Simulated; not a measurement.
Field gradients of Cu2O with nitrogen replacing O from run to run

Cell of run 1: a supercell of Cu2O (cuprite type, Pn-3m) built from an entry of the Crystallography Open Database (COD) (the entry's cell lengths or inner coordinates differ somewhat from later room-temperature determinations), with all atoms left at the host's positions.

```cif
data_Cu16NO7
_symmetry_space_group_name_H-M 'I-43m'
_symmetry_Int_Tables_number 217
_cell_length_a 8.5200
_cell_length_b 8.5200
_cell_length_c 8.5200
_cell_angle_alpha 90.000
_cell_angle_beta 90.000
_cell_angle_gamma 90.000
loop_
_atom_site_label
_atom_site_type_symbol
_atom_site_symmetry_multiplicity
_atom_site_Wyckoff_symbol
_atom_site_fract_x
_atom_site_fract_y
_atom_site_fract_z
Cu1 Cu 8 c 0.1250 0.1250 0.1250
Cu2 Cu 24 g 0.1250 0.1250 0.6250
N N 2 a 0.0000 0.0000 0.0000
O18 O 6 b 0.0000 0.0000 0.5000
O21 O 8 c 0.2500 0.2500 0.2500
```

One atom of each set is listed; the run and its k-mesh use a cell of 24 atoms with edges of 7.38, 7.38, 7.38 Å.

Relaxed positions (PBE, cell held):

Cu1 (0.1225, 0.1225, 0.1225)
Cu2 (0.1255, 0.1255, 0.6247)
N (0.0000, 0.0000, 0.0000)
O18 (0.0000, 0.0000, 0.5000)
O21 (0.2489, 0.2489, 0.2489)

All runs are DFT with the program (plane waves and PAW, scalar-relativistic unless spin–orbit coupling is named, Γ-centred meshes, Fermi–Dirac smearing where given) in this cell, at cell charge -1.

Run 1: PBE, atoms at the host's positions; 420 eV, 3×3×3 k-points, smearing 0.01 eV.
Run 2: PBE, atoms relaxed; 420 eV, 3×3×3 k-points, smearing 0.01 eV.
Run 3: r2SCAN, at the relaxed atoms; 500 eV, 3×3×3 k-points, smearing 0.01 eV.

```tsv
run	Cu1 V_zz (η)	Cu2 V_zz (η)	O18 V_zz (η)	O21 V_zz (η)
1	-7.09 (0.00)	-5.82 (0.26)	-0.77 (0.00)	-1.29 (0.00)
2	?	?	?	?
3	-9.31 (0.00)	-8.33 (0.19)	-0.85 (0.00)	-1.25 (0.00)
```

V_zz in 10²¹ V/m²; 4 of the 5 sets of like atoms are followed.

**Question.** Estimate the row of run 2.

**Answer.** Cu1: -6.97 (0.00); Cu2: -5.78 (0.26); O18: -0.85 (0.00); O21: -1.24 (0.00). It lies nearest to run 1, from whose tensors on these sites it differs by 0.12 at most (largest principal value of the difference, on Cu1). Taken one at a time, the functional (r2SCAN with its higher cutoff) moves the tensors on these sites by up to 2.54 (largest principal value of the change, on Cu2), the positions of the atoms (as given or relaxed) by 0.12 (Cu1). The defect's own atom has next to no gradient in any run.

The defect repeats with the cell of 24 atoms, so it feels its images: sites between two images don't show the values beside a lone defect, and zeros or small values of η there can come from the images' arrangement. Cu carries a gradient in the pure host already, so the values there aren't the defect's effect alone. A uniform background compensates the cell's charge. Semilocal functionals underestimate gradients at Cu(I) with two or three neighbours, in Cu₂O by a fifth to nearly a half. The relaxation keeps the site symmetry -43m of the start, so the impurity can't leave its site; a start off the site could end lower. In runs 1, 2, 3 the gap is small for the k-mesh or the smearing, and small gradients can still move by 0.1 × 10²¹ V/m² or more. In run 1 the atoms aren't at the calculated equilibrium (largest force 0.81 eV/Å).

Run times: 3 timed runs behind this (inputs of 24 atoms) took 55 s to 2 min of wall time each, on one thread of Arm Neoverse V2. Launch command: `dft run input.yaml --threads 1 --pin off --max-ram 3072MiB --backend cpu --events-out ev --progress --plain --runs-dir out`. The machines were shared with other jobs. The program was a development build.
